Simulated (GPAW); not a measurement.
A calculation with GPAW 26.7.0 of TlI (ASE script, structure typed inline):

File run.py:

```python
from ase import Atoms
from ase.dft.bandgap import bandgap
from ase.io import write
from ase.units import GPa
from gpaw import GPAW, PW

atoms = Atoms(['Tl', 'I'],
              cell=[[4.198, 0.0, 0.0],
                    [0.0, 4.198, 0.0],
                    [0.0, 0.0, 4.198]],
              scaled_positions=[[0.0, 0.0, 0.0],
                                [0.5, 0.5, 0.5]],
              pbc=True)

calc = GPAW(mode=PW(600),
            xc='PBE',
            kpts={'size': (6, 6, 6), 'gamma': True},
            occupations={'name': 'fermi-dirac', 'width': 0.05},
            nbands=19,
            convergence={'density': 1e-05, 'energy': 1e-05},
            maxiter=150,
            txt='gpaw.txt')
atoms.calc = calc
energy = atoms.get_potential_energy()
forces = atoms.get_forces()
stress = atoms.get_stress()
calc.write('gs.gpw')
write('result.traj', atoms)
print(f'Energy: {energy:.6f} eV')
print('Forces (eV/A):')
print(forces.round(4))
print('Stress (GPa):', (stress / GPa).round(3))
print('Fermi level:', round(calc.get_fermi_level(), 4), 'eV')
print(f'Gap: {bandgap(calc)[0]:.4f} eV, direct: {bandgap(calc, direct=True)[0]:.4f} eV')
```

Potentials or basis: GPAW PAW data sets (gpaw-data 1.2.1), pw.

Command:

```console
$ OMP_NUM_THREADS=1 python run.py
```

Write the same calculation in another form: native input, structure from a POSCAR.

As run:

run.py

```python
from ase.io import read
from gpaw import PW
from gpaw.dft import DFT

atoms = read('POSCAR')

dft = DFT(atoms,
          mode=PW(600),
          xc='PBE',
          kpts={'size': (6, 6, 6), 'gamma': True},
          occupations={'name': 'fermi-dirac', 'width': 0.05},
          nbands=19,
          convergence={'density': 1e-05, 'energy': 1e-05},
          maxiter=150,
          txt='gpaw.txt')
print(f'Energy: {dft.calculate_energy():.6f} eV')
print('Forces (eV/A):')
print(dft.calculate_forces().round(4))
print('Stress (eV/A^3):', dft.calculate_stress().round(6))
dft.write_gpw_file('gs.gpw')
```

File POSCAR:

```
TlI
1.0
    4.1980000000      0.0000000000      0.0000000000
    0.0000000000      4.1980000000      0.0000000000
    0.0000000000      0.0000000000      4.1980000000
Tl I
1 1
Direct
    0.0000000000      0.0000000000      0.0000000000
    0.5000000000      0.5000000000      0.5000000000
```

Potentials or basis: GPAW PAW data sets (gpaw-data 1.2.1), pw.

Run with:

```bash
$ OMP_NUM_THREADS=1 python run.py
```

Both were run:

|  | ASE script, structure typed inline | native input, structure from a POSCAR |
| --- | --- | --- |
| Pressure | 1.2 GPa | 1.2 GPa |
| Band gap on the k mesh | 1.58 eV, indirect (least direct gap 1.93 eV) | 1.58 eV, indirect (least direct gap 1.93 eV) |

Keys that steer only the numerical path or the files written may differ.

Caveat: spin-orbit coupling is left out, which as a rule narrows the gap of such compounds by several tenths of an eV.

Of two timed runs behind this (PBE single point; inputs of 2 atoms), the shorter took 7.9 s of wall time and the longer 12 s, on one thread of Arm Neoverse V2 or Intel Xeon 6975P-C (Granite Rapids). The hosts were shared, so the times are rough.
